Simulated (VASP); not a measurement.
Wanted: the native input for a VASP 6.6.1 run.

```yaml
Task: optical spectrum
Functional: BLYP
Dispersion: D4
Potentials_or_basis: VASP PAW PBE potentials, release 64 (Ru_pv, Sc_sv)
Cutoff: 520 eV
k_mesh: 6 × 6 × 6
Occupations: fermi-dirac, width 0.1 eV
Spin: spin-orbit coupling, no magnetisation
Further_INCAR_settings: ALGO = Normal; EDIFF = 1e-07; NBANDS = 121
```

The structure of ScRu lies in POSCAR:

```
ScRu
1.0
    3.2030000000      0.0000000000      0.0000000000
    0.0000000000      3.2030000000      0.0000000000
    0.0000000000      0.0000000000      3.2030000000
Ru Sc
1 1
Direct
    0.0000000000      0.0000000000      0.0000000000
    0.5000000000      0.5000000000      0.5000000000
```

The input as run:

INCAR

```
SYSTEM = ScRu
  AGGAC = 1.0
  AGGAX = 1.0
  ALDAC = 0.0
  ALDAX = 1.0
  ALGO = Normal
  CSHIFT = 0.1
  EDIFF = 1E-7
  ENCUT = 520
  GGA = B5
  GGA_COMPAT = .FALSE.
  ISIF = 2
  ISMEAR = -1
  IVDW = 13
  LASPH = .TRUE.
  LCHARG = .FALSE.
  LMAXMIX = 4
  LNONCOLLINEAR = .TRUE.
  LOPTICS = .TRUE.
  LORBIT = 11
  LREAL = .FALSE.
  LSORBIT = .TRUE.
  LWAVE = .FALSE.
  MAGMOM = 0 0 0 0 0 0
  NBANDS = 121
  NEDOS = 2000
  NELM = 100
  PREC = Accurate
  SIGMA = 0.1
  VDW_A1 = 0.44488865
  VDW_A2 = 4.0933009
  VDW_S6 = 1.0
  VDW_S8 = 2.34076671
```

KPOINTS

```
k-points
0
G
  6 6 6
  0 0 0
```

Potentials or basis: VASP PAW PBE potentials, release 64 (Ru_pv, Sc_sv).

The run is started by

```console
$ cat potpaw_PBE.64/Ru_pv/POTCAR potpaw_PBE.64/Sc_sv/POTCAR > POTCAR
$ mpirun -np 1 vasp_ncl > vasp.out
```

Results of the run:

```
Pressure                                              : -0.7 GPa
Valence electrons inside the program's atomic spheres : Ru 12.75; Sc 9.67
Dispersion energy per atom                            : -0.786 eV
```

Caveat: spectra need much finer meshes, so this one isn't converged; these spectra lack excitons; the PAW data sets were made with another functional, which shifts forces and pressure a little.

Wall time 2.2 min on 1 thread of Intel(R) Xeon(R) Platinum 8488C (Sapphire Rapids), on a shared host, peak memory 0.33 GiB.
